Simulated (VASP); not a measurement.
## MgSi under changes of volume

One of the cells (17.702 Å³/atom); the others are scaled copies at fixed shape and fractional positions:

```
Si Mg
1.0
     2.92766    0.00000    0.00000
     0.00000    2.92766    0.00000
     0.00000    0.00000    4.13060
Si Mg
1 1
Direct
  0.50000 0.50000 0.50000
  0.00000 0.00000 0.00000
```

The cell comes from a database or a generator and needn't be the stable form of this composition.

| Quantity | Value |
| --- | --- |
| Program | VASP 6.6.1 |
| Functional | PBE |
| Potentials or basis | VASP PAW PBE potentials, release 64 (Si, Mg) |
| Cutoff | 520 eV |
| k mesh | 9 × 9 × 7 |
| Occupations | fermi-dirac, width 0.05 eV |
| Spin | no spin polarisation |

```csv
volume (Å³/atom),energy over the lowest point (meV/atom),pressure (GPa)
16.314,?,?
16.661,4.18,2.7
17.008,0.00,1.2
17.702,0.42,-1.3
18.049,4.45,-2.3
18.396,10.67,-3.3
```

Question: What does the run at 16.314 Å³/atom give?

Answer: Energy over the lowest point 11.70 meV/atom; pressure 4.3 GPa.

Worked out: A Birch-Murnaghan fit of order 3 (a polynomial in V^(-2/3)) to the other rows has its minimum at 17.32 Å³/atom with B0 = V·E''(V) = 63 GPa and B' = 4.3 at fixed shape and positions, which overstates the stiffness. It gives 11.74 meV/atom at 16.314 Å³/atom, against the run's 11.70, and -dE/dV = 4.3 GPa, against 4.3.

Energies are extrapolated to zero smearing.

Timing: 6 timed runs behind this (PBE equation of state; inputs of 2 atoms) took 12 to 14 s of wall time each (median 13 s), on one MPI rank of Intel Xeon Platinum 8488C (Sapphire Rapids). Launch command: `mpirun -np 1 vasp_std > vasp.out`. The hosts were shared with other jobs, which can slow a run.
